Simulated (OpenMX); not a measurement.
The system is BaFeO3.

```
Ba Fe O
1.0
     4.02000    0.00000    0.00000
     0.00000    4.02000    0.00000
     0.00000    0.00000    4.02000
Ba Fe O
1 1 3
Direct
  0.00000 0.00000 0.00000
  0.50000 0.50000 0.50000
  0.50000 0.00000 0.50000
  0.00000 0.50000 0.50000
  0.50000 0.50000 0.00000
```

* Program: OpenMX 3.8.5
* Task: single point
* Functional: PBE
* Potentials or basis: OpenMX 2013 PBE set, Ba10.0-s3p2d2, Fe6.0H-s3p2d2, O6.0-s2p2d1, grid cutoff 500 Ry
* k mesh: 7 × 7 × 7
* Occupations: fermi-dirac, width 0.05 eV
* Spin: collinear spin, ferromagnetic start
* Starting moments: [0.0, 3.0, 0.0, 0.0, 0.0] μB

On this cell: pressure -4.0 GPa; largest force zero by symmetry; net moment 3.80 μB per cell; site moments Ba -0.05; Fe +3.01; O +0.28 μB; band gap on the k mesh none (metal or under the smearing width).

The same run follows on a disturbed copy (atoms moved at random, drawn with an rms of 0.05 Å):

```
CELL_PARAMETERS angstrom
4.02000 0.00000 0.00000
0.00000 4.02000 0.00000
0.00000 0.00000 4.02000
ATOMIC_POSITIONS crystal
Ba 0.99813 0.01616 0.99075
Fe 0.50052 0.50305 0.50818
O 0.51552 0.99378 0.51546
O 0.99902 0.49413 0.50012
O 0.50506 0.51190 0.98674
```

Task: What does the disturbed cell give?

Result: The energy (extrapolated to zero smearing) moves by +10.2 meV/atom; pressure -3.2 GPa; largest force 0.629 eV/Å; net moment 3.78 μB per cell; site moments Ba -0.05; Fe +3.00; O +0.27, +0.29 μB; band gap on the k mesh none (metal or under the smearing width).

Forces in eV/Å, atoms in the order of the input:
```
Ba   0.122 -0.210  0.184
Fe   0.106  0.101  0.156
O   -0.340  0.210 -0.486
O    0.256  0.107 -0.187
O   -0.140 -0.233  0.336
```

Caveats: the basis of atomic orbitals isn't converged, which shifts pressures, moduli and gaps; a cell with one magnetic atom can't hold antiferromagnetic order, which such compounds often take; semilocal functionals often make such compounds metallic where correlation or magnetic order opens a gap, which also shifts bond lengths.

Cost: of two timed runs behind this (PBE single point; inputs of 5 atoms), the shorter took 26 min of wall time and the longer 28 min, on one thread of Arm Neoverse N1. Launch command: `openmx BaFeO3.dat -nt 1 > BaFeO3.std`. The hosts were shared with other jobs, which can slow a run.
